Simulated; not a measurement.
**Equation of state of EuN**

```xyz
2
Lattice="0.0000 2.5347 2.5347 2.5347 0.0000 2.5347 2.5347 2.5347 0.0000" Properties=species:S:1:pos:R:3 pbc="T T T"
Eu    0.0000    0.0000    0.0000
N     2.5347    2.5347    2.5347
```

Structure from Materials Project entry mp-20340 (possibly hypothetical), not relaxed further.

Where the f shell is localised, expect the real compound to differ from this run without U.

The magnetic state is the one reached from the start moments; no search over orders was made, so it needn't be the ground state.

No spin–orbit coupling, which matters for the heavy atoms here.

All numbers are computed: DFT, PBE, all-electron LAPW, scalar-relativistic; DFT, PBE, PAW with the program's default frozen-core files, scalar-relativistic.

For LAPW: a Γ-centred 11×11×11 k mesh, Fermi–Dirac smearing of 0.08 eV, basis error target 0.5 meV/atom, spin-polarised from start moments Eu1 7, N2 -1 μB. PAW takes a cutoff of 420 eV at this cell. The runs share mesh, smearing and spin set-up. Plane-wave (PAW) pressures include the program's estimate of the Pulay term.

The cell above is scaled evenly, with fractional coordinates and shape held.

```csv
V/V(cell),V (Å³/atom),"P, LAPW (GPa)","P, PAW (GPa)","moment, LAPW (μB)"
0.9600,15.633,3.24,3.05,6.00
0.9800,15.959,0.66,0.48,6.00
1.0000,16.285,-1.65,-1.83,6.00
1.0200,16.610,-3.72,-3.90,6.00
1.0400,16.936,-5.57,-5.74,6.00
```

Problem. What do Birch–Murnaghan fits to the pressures give?

Solution. LAPW: V0 = 16.05 Å³/atom, B0 = 117 GPa, B0′ = 4.5; PAW: V0 = 16.02 Å³/atom, B0 = 117 GPa, B0′ = 4.5.

PAW's V0 lies -0.15 % from the all-electron value and its B0 0.5 %. Symmetry fixes shape and coordinates here, so this is the relaxed modulus.

Run times: 10 timed runs behind this (inputs of 2 atoms) took 7 to 52 s of wall time each (median 28 s), on one thread (processor not recorded). The program was a development build.
